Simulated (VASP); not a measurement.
# Si (I4/mmm) in VASP: further runs

Si is run at these levels: PBE+D3(BJ); tasks: single point.

Program: VASP 6.6.1. These are calculated values, not measurements. Logs are shortened: lines on timing, memory, paths and dates and some standing lists are left out, and cuts for length are marked.

## 1. The cell of the first run

Symmetry: I4/mmm, No. 139, tetragonal system. Conventional cell: a = 2.702 Å, b = 2.702 Å, c = 3.726 Å, α = 90.00°, β = 90.00°, γ = 90.00°. Si (site symmetry 4/mmm) has 12 Si at 2.67 to 2.70 Å within 3.5 Å.

## 2. Single point, PBE+D3(BJ) (strain +0.000 along x and y, -0.025 along z)

INCAR reads:

```
SYSTEM = Si
PREC     = Accurate       ! precision mode
ENCUT    = 520            ! plane-wave cutoff, eV
EDIFF    = 1E-7           ! SCF threshold, eV
ISMEAR   = 0              ! smearing method
SIGMA    = 0.15           ! smearing width, eV
LREAL    = .False.        ! projectors in reciprocal space
LASPH    = .True.         ! aspherical terms in the spheres
NELM     = 100            ! most SCF steps
ALGO     = Normal         ! electronic algorithm
ISIF     = 2              ! what is computed and relaxed
LWAVE    = .False.        ! write WAVECAR
LCHARG   = .True.         ! write CHGCAR
GGA      = PE             ! functional
IVDW     = 12             ! dispersion correction
LELF     = .True.         ! ELF
LVHAR    = .True.       
NBANDS   = 8              ! bands
```

KPOINTS reads:

```
Automatic mesh
0
Gamma
  22 22 22
  0 0 0
```

POSCAR reads:

```
Si
1.0
    0.0000000000      1.9108305409      1.8630597774
    1.9108305409      0.0000000000      1.8630597774
    1.9108305409      1.9108305409      0.0000000000
Si
1
Direct
    0.0000000000      0.0000000000      0.0000000000
```

Potentials or basis: VASP PAW PBE potentials, release 64 (Si).

Started as:

```bash
$ cat potpaw_PBE.64/Si/POTCAR > POTCAR
$ mpirun -np 1 vasp_std > vasp.out
```

OUTCAR:

```text
SYSTEM = Si
   PREC = Accurate
   ENCUT = 520
   EDIFF = 1E-7
   ISMEAR = 0
   LREAL = .False.
   LASPH = .True.
   NELM = 100
   ISIF = 2
   GGA = PE
   IVDW = 12
 IVDW          = 12

 ion  position               nearest neighbor table
   1  0.000  0.000  0.000-

  LATTYP: Found a body centered tetragonal cell.
 ALAT       =     2.7023224663
 C/A-ratio  =     1.3788582233

  Lattice vectors:

 A1 = (   0.0000000000,  -1.9108305409,  -1.8630597774)
 A2 = (   0.0000000000,   1.9108305409,  -1.8630597774)
 A3 = (   1.9108305409,   0.0000000000,   1.8630597774)

Analysis of symmetry for initial positions (statically):
=====================================================================
 Subroutine PRICEL returns:
 Original cell was already a primitive cell.

 Routine SETGRP: Setting up the symmetry group for a
 body centered tetragonal supercell.

 Subroutine GETGRP returns: Found 16 space group operations
 (whereof 16 operations were pure point group operations)
 out of a pool of 16 trial point group operations.

The static configuration has the point symmetry D_4h.

Analysis of symmetry for dynamics (positions and initial velocities):
=====================================================================
 Subroutine PRICEL returns:
 Original cell was already a primitive cell.

 Routine SETGRP: Setting up the symmetry group for a
 body centered tetragonal supercell.

 Subroutine GETGRP returns: Found 16 space group operations
 (whereof 16 operations were pure point group operations)
 out of a pool of 16 trial point group operations.

The dynamic configuration has the point symmetry D_4h.

 Subroutine INISYM returns: Found 16 space group operations
 (whereof 16 operations are pure point group operations),
 and found     1 'primitive' translations

----------------------------------------------------------------------------------------

                                     Primitive cell

  volume of cell :      13.6051

  direct lattice vectors                    reciprocal lattice vectors
     0.000000000  1.910830541  1.863059777    -0.261666322  0.261666322  0.268375715
     1.910830541  0.000000000  1.863059777     0.261666322 -0.261666322  0.268375715
     1.910830541  1.910830541  0.000000000     0.261666322  0.261666322 -0.268375715

  length of vectors
     2.668757218  2.668757218  2.702322466     0.457125861  0.457125861  0.457125861

  position of ions in fractional coordinates (direct lattice)
     0.000000000  0.000000000  0.000000000

  ion indices of the primitive-cell ions
   primitive index   ion index
                 1           1

----------------------------------------------------------------------------------------

 KPOINTS: Automatic mesh

Automatic generation of k-mesh.
 Grid dimensions read from file:
 generate k-points for:   22   22   22

 Generating k-lattice:

  Cartesian coordinates                     Fractional coordinates (reciprocal lattice)
    -0.011893924  0.011893924  0.012198896     0.045454545  0.000000000  0.000000000
     0.011893924 -0.011893924  0.012198896     0.000000000  0.045454545  0.000000000
     0.011893924  0.011893924 -0.012198896    -0.000000000 -0.000000000  0.045454545

  Length of vectors
     0.020778448  0.020778448  0.020778448

  Shift w.r.t. Gamma in fractional coordinates (k-lattice)
     0.000000000  0.000000000  0.000000000

 Subroutine IBZKPT returns following result:
 ===========================================

 Found    834 irreducible k-points:

 Following reciprocal coordinates:
            Coordinates               Weight
  0.000000  0.000000  0.000000      1.000000
  0.045455 -0.000000  0.000000      8.000000
  0.090909 -0.000000  0.000000      8.000000
  0.136364  0.000000  0.000000      8.000000
  0.181818 -0.000000  0.000000      8.000000
  0.227273  0.000000  0.000000      8.000000
[... 16 lines left out ...]
  0.500000  0.045455  0.000000      8.000000
 -0.454545  0.045455  0.000000      8.000000
 [... further k-points ...]
   k-points           NKPTS =    834   k-points in BZ     NKDIM =    834   number of bands    NBANDS=      8
   number of dos      NEDOS =    301   number of ions     NIONS =      1
   total plane-waves  NPLWV =   8000
   dimension x,y,z NGX =    20 NGY =   20 NGZ =   20
   dimension x,y,z NGXF=    40 NGYF=   40 NGZF=   40
   ions per type =               1
   NGX,Y,Z   is equivalent  to a cutoff of  12.46, 12.46, 12.30 a.u.
   NGXF,Y,Z  is equivalent  to a cutoff of  24.92, 24.92, 24.61 a.u.
 SYSTEM =  Si
   PREC   = accura    normal or accurate (medium, high low for compatibility)
   ISTART =      0    job   : 0-new  1-cont  2-samecut
   ICHARG =      2    charge: 1-file 2-atom 10-const
   ISPIN  =      1    spin polarized calculation?
   LNONCOLLINEAR =      F non collinear calculations
   LSORBIT =      F    spin-orbit coupling
   LASPH  =      T    aspherical Exc in radial PAW
   ENCUT  =  520.0 eV  38.22 Ry    6.18 a.u.   4.96  4.96  5.02*2*pi/ulx,y,z
   NELM   =    100;   NELMIN=  2; NELMDL= -5     # of ELM steps
   EDIFF  = 0.1E-06   stopping-criterion for ELM
   LREAL  =      F    real-space projection
   EDIFFG = 0.1E-05   stopping-criterion for IOM
   NSW    =      0    number of steps for IOM
   IBRION =     -1    ionic relax: 0-MD 1-quasi-New 2-CG
   NFREE  =      0    steps in history (QN), initial steepest desc. (CG)
   ISIF   =      2    stress and relaxation
   ISYM   =      2    0-nonsym 1-usesym 2-fastsym
   POTIM  = 0.5000    time-step for ionic-motion
   TEBEG  =    0.0;   TEEND  =   0.0 temperature during run
   PSTRESS=    0.0 pullay stress
   NELECT =       4.0000    total number of electrons
   NUPDOWN=      -1.0000    fix difference up-down
   EMIN   =  10.00;   EMAX   =-10.00  energy-range for DOS
   EFERMI =   0.00;   METHOD = LEGACY
   ISMEAR =     0;   SIGMA  =   0.15  broadening in eV -4-tet -1-fermi 0-gaus
   EFERMI_NEDOS =   21; number of points for ismear=-14 and -15
   IALGO  =     38    algorithm
   IMIX   =      4    mixing-type and parameters
     AMIX     =   0.40;   BMIX     =  1.00
     AMIX_MAG =   1.60;   BMIX_MAG =  1.00
  volume/ion in A,a.u.               =      13.61        91.81
  Fermi-wavevector in a.u.,A,eV,Ry     =   1.088582  2.057122 16.123048  1.185011
  Thomas-Fermi vector in A             =   2.224767
   LORBIT       =      0    0 simple, 1 ext, 2 COOP (PROOUT), +10 PAW based schemes
   GGA     = PE    functional components
   LHFCALC =     F    Hartree Fock is set to
   AEXX    =    0.0000 exact exchange contribution
   IVDW    =    12    specifies the selected vdW correction
   LEPSILON=     F    determine dielectric tensor
   LRPA    =     F    only Hartree local field effects (RPA)
 non-spin polarized calculation
 Gauss-broadening in eV      SIGMA  =   0.15
  energy-cutoff  :      520.00
  volume of cell :       13.61
 maximum number of plane-waves:       379
   NGX =  9   NGY =  9   NGZ =  9

 number of electron       4.0000000 magnetization

 Free energy of the ion-electron system (eV)
  ---------------------------------------------------
  ext. energy  EPLUGINS =         0.00000000
  ---------------------------------------------------
  free energy    TOTEN  =        -4.87555199 eV

  energy without entropy =       -4.87085761  energy(sigma->0) =       -4.87320480

 E-fermi :  11.0191     XC(G=0): -11.4462

 val. band max:       11.0147298113   @ k =   0.4545   0.2727   0.1818
 cond. band min:      11.0244582975   @ k =  -0.4545   0.3182   0.1818
 fundamental gap:      0.0097284861
 Fermi energy:        11.0190907650

 k-point     1 :       0.0000    0.0000    0.0000
  band No.  band energies     occupation
      1      -4.0327      2.00000
      2      22.8761      0.00000
      3      22.9343      0.00000
      4      22.9343      0.00000
      5      23.0716      0.00000
      6      23.0716      0.00000
      7      23.4098      0.00000
      8      28.6649      0.00000

 k-point     2 :       0.0455   -0.0000    0.0000
  band No.  band energies     occupation
      1      -3.9699      2.00000
      2      21.3017      0.00000
      3      22.2569      0.00000
      4      22.3800      0.00000
      5      23.8248      0.00000
      6      23.8890      0.00000
      7      24.2459      0.00000
      8      29.1989      0.00000

 k-point     3 :       0.0909   -0.0000    0.0000
  band No.  band energies     occupation
      1      -3.7817      2.00000
      2      19.3333      0.00000
      3      21.6077      0.00000
      4      21.7900      0.00000
      5      24.6692      0.00000
      6      24.6945      0.00000
      7      24.7613      0.00000
      8      28.8165      0.00000

 k-point     4 :       0.1364    0.0000    0.0000
  band No.  band energies     occupation
      1      -3.4683      2.00000
      2      17.2975      0.00000
      3      21.0562      0.00000
      4      21.2933      0.00000
      5      24.8339      0.00000
      6      25.3652      0.00000
      7      25.5263      0.00000
      8      28.2136      0.00000

 k-point     5 :       0.1818   -0.0000    0.0000
  band No.  band energies     occupation
      1      -3.0305      2.00000
      2      15.2782      0.00000
      3      20.6057      0.00000
      4      20.8965      0.00000
      5      24.7927      0.00000
      6      25.4382      0.00000
      7      25.9461      0.00000
      8      28.3074      0.00000
[... 177 lines left out ...]
 k-point    22 :       0.4545    0.0455    0.0000
  band No.  band energies     occupation
      1       1.8249      2.00000
      2       5.3404      2.00000
      3      19.0702      0.00000
      4      20.0944      0.00000
      5      21.8701      0.00000
      6      22.7576      0.00000
      7      25.5765      0.00000
      8      27.9706      0.00000

 k-point    23 :       0.5000    0.0455    0.0000
  band No.  band energies     occupation
      1       3.0253      2.00000
      2       3.9584      2.00000
      3      19.2899      0.00000
      4      19.8261      0.00000
      5      21.9272      0.00000
      6      22.3722      0.00000
      7      25.5314      0.00000
      8      27.8881      0.00000

 k-point    24 :      -0.4545    0.0455    0.0000
  band No.  band energies     occupation
      1       2.5708      2.00000
      2       4.4551      2.00000
      3      19.5421      0.00000
      4      19.5769      0.00000
      5      22.1301      0.00000
      6      22.2111      0.00000
      7      25.3987      0.00000
      8      28.0950      0.00000

 [... further k-points ...]

------------------------ aborting loop because EDIFF is reached ----------------------------------------

 Edisp (eV)   -0.45670

 E8    (eV) :    -0.1868

  FORCE on cell =-STRESS in cart. coord.  units (eV):
  Direction    XX          YY          ZZ          XY          YZ          ZX
  --------------------------------------------------------------------------------------
  -------------------------------------------------------------------------------------
  Total       0.01210     0.01210     0.02244     0.00000     0.00000     0.00000
  in kB       1.42536     1.42536     2.64297     0.00000     0.00000     0.00000
  external pressure =        1.83 kB  Pullay stress =        0.00 kB

 VOLUME and BASIS-vectors are now :
 -----------------------------------------------------------------------------
  energy-cutoff  :      520.00
  volume of cell :       13.61
      direct lattice vectors                 reciprocal lattice vectors
     0.000000000  1.910830541  1.863059777    -0.261666322  0.261666322  0.268375715
     1.910830541  0.000000000  1.863059777     0.261666322 -0.261666322  0.268375715
     1.910830541  1.910830541  0.000000000     0.261666322  0.261666322 -0.268375715

 POSITION                                       TOTAL-FORCE (eV/Angst)
 -----------------------------------------------------------------------------------
      0.00000      0.00000      0.00000         0.000000      0.000000      0.000000
 -----------------------------------------------------------------------------------
    total drift:                                0.000000      0.000000     -0.000000

  FREE ENERGIE OF THE ION-ELECTRON SYSTEM (eV)
  ---------------------------------------------------
  free  energy   TOTEN  =        -5.3322515228 eV

  energy  without entropy=       -5.3275571331  energy(sigma->0) =       -5.32990433
```

It took 26 s on 1 thread of Intel Xeon 6975P-C (Granite Rapids), shared host; peak memory 0.19 GiB.

Results:

```
Free energy                : -5.3323 eV
Pressure                   : 0.2 GPa
Band gap on the k mesh     : zero (band 2 reaches 22.88 eV, above the bottom of band 3 at 7.77 eV)
Dispersion energy per atom : -0.457 eV
```

Stress tensor (GPa, compression positive):
```
0.14 0.00 0.00
0.00 0.14 0.00
0.00 0.00 0.26
```

Caveat: the cell differs from its parent crystal (strain +0.000 along x and y, -0.025 along z); pairwise dispersion overbinds metals, which lowers pressure and volume.

## 3. Single point, PBE+D3(BJ) (strain -0.025 along x and y, +0.050 along z)

INCAR reads:

```
PREC = Accurate ; ENCUT = 520
EDIFF = 1E-6 ; ISMEAR = 0
SIGMA = 0.15 ; LREAL = False
LASPH = True ; NELM = 80
ALGO = Normal ; ISIF = 2
LWAVE = False ; LCHARG = False
GGA = PE ; IVDW = 12
NBANDS = 8
```

KPOINTS reads:

```
Automatic mesh
0
Gamma
  22 22 22
```

POSCAR reads:

```
Si
1.0
    0.0000000000      1.8630597774      2.0063720679
    1.8630597774      0.0000000000      2.0063720679
    1.8630597774      1.8630597774      0.0000000000
Si
1
Direct
    0.0000000000      0.0000000000      0.0000000000
```

Potentials or basis: VASP PAW PBE potentials, release 64 (Si).

Started as:

```bash
$ cat potpaw_PBE.64/Si/POTCAR > POTCAR
$ mpirun -np 1 vasp_std > vasp.out
```

It took 22 s on 1 thread of Intel Xeon 6975P-C (Granite Rapids), shared host; peak memory 0.19 GiB.

Results (log left out):

```yaml
Free_energy: -5.3335 eV
Pressure: -1.6 GPa
Band_gap_on_the_k_mesh: zero (band 2 reaches 22.16 eV, above the bottom of band 3 at 6.88 eV)
Dispersion_energy_per_atom: -0.446 eV
```

Stress tensor (GPa, compression positive):
```
-2.36  0.00  0.00
 0.00 -2.36  0.00
 0.00  0.00 -0.12
```

Levels at points of the mesh, in eV from the Fermi level:
| k point | band 1 | band 2 | band 3 | band 4 | band 5 | band 6 |
| --- | --- | --- | --- | --- | --- | --- |
| (0.00, 0.00, 0.00) | -14.83 | 11.45 | 11.59 | 11.59 | 11.61 | 12.47 |
| (0.50, 0.00, 0.00) | -7.72 | -7.21 | 7.80 | 9.81 | 9.87 | 11.88 |
| (0.50, 0.50, 0.00) | -6.22 | -5.73 | 4.29 | 4.29 | 4.90 | 8.16 |
| (0.50, 0.00, 0.50) | -5.20 | -3.94 | 2.49 | 3.22 | 4.10 | 6.48 |

Caveat: the cell differs from its parent crystal (strain -0.025 along x and y, +0.050 along z); pairwise dispersion overbinds metals, which lowers pressure and volume.

## 4. Single point, PBE+D3(BJ) (strain +0.000 along x and y, +0.050 along z)

INCAR reads:

```
SYSTEM = Si
ALGO = Normal
EDIFF = 1E-7
ENCUT = 520
GGA = PE
ISIF = 2
ISMEAR = 0
IVDW = 12
LASPH = .True.
LCHARG = .True.
LELF = .True.
LREAL = .False.
LVHAR = .True.
LWAVE = .False.
NBANDS = 8
NELM = 80
PREC = Accurate
SIGMA = 0.15
```

KPOINTS reads:

```
k-points
0
Gamma
  22 22 22
  0 0 0
```

POSCAR reads:

```
Si
1.0
    0.0000000000      1.9108305409      2.0063720679
    1.9108305409      0.0000000000      2.0063720679
    1.9108305409      1.9108305409      0.0000000000
Si
1
Direct
    0.0000000000      0.0000000000      0.0000000000
```

Started as:

```bash
$ cat potpaw_PBE.64/Si/POTCAR > POTCAR
$ mpirun -np 1 vasp_std > vasp.out
```

Run time: 26 s. Hardware: 1 thread of Intel Xeon 6975P-C (Granite Rapids), shared host; peak memory 0.2 GiB.

The run converged. Its results:

```
Free energy                : -5.3131 eV
Pressure                   : -5.8 GPa
Band gap on the k mesh     : zero (band 2 reaches 20.99 eV, above the bottom of band 3 at 6.52 eV)
Dispersion energy per atom : -0.423 eV
```

Stress tensor (GPa, compression positive):
```
-6.37  0.00  0.00
 0.00 -6.37  0.00
 0.00  0.00 -4.55
```

Levels at points of the mesh, in eV from the Fermi level:
```tsv
k point	band 1	band 2	band 3	band 4	band 5	band 6
(0.00, 0.00, 0.00)	-14.35	10.97	10.97	11.00	11.47	12.11
(0.50, 0.00, 0.00)	-7.58	-6.88	7.78	9.03	10.10	11.38
(0.50, 0.50, 0.00)	-5.73	-5.28	3.77	3.77	4.77	7.44
(0.50, 0.00, 0.50)	-5.08	-4.14	2.62	3.09	4.26	6.36
```

Caveat: the cell differs from its parent crystal (strain +0.000 along x and y, +0.050 along z); pairwise dispersion overbinds metals, which lowers pressure and volume.

## 5. Summary

| cell | gap on the mesh (eV) | pressure (GPa) |
| --- | --- | --- |
| a = 2.669, b = 2.669, c = 2.702 Å, angles 59.6, 59.6, 60.8°, 1 atom | none | 0.2 |
| a = 2.738, b = 2.738, c = 2.635 Å, angles 61.2, 61.2, 57.5°, 1 atom | none | -1.6 |
| a = 2.771, b = 2.771, c = 2.702 Å, angles 60.8, 60.8, 58.4°, 1 atom | none | -5.8 |

Alike in all rows: task single point; level PBE+D3(BJ); potentials or basis VASP PAW PBE potentials, release 64 (Si); no spin polarisation; k mesh 22 × 22 × 22; cutoff (eV) 520; smearing gaussian 0.15 eV.

Caveats: pairwise dispersion overbinds metals, which lowers pressure and volume.

Absolute energies hang on the potentials; compare differences alone.
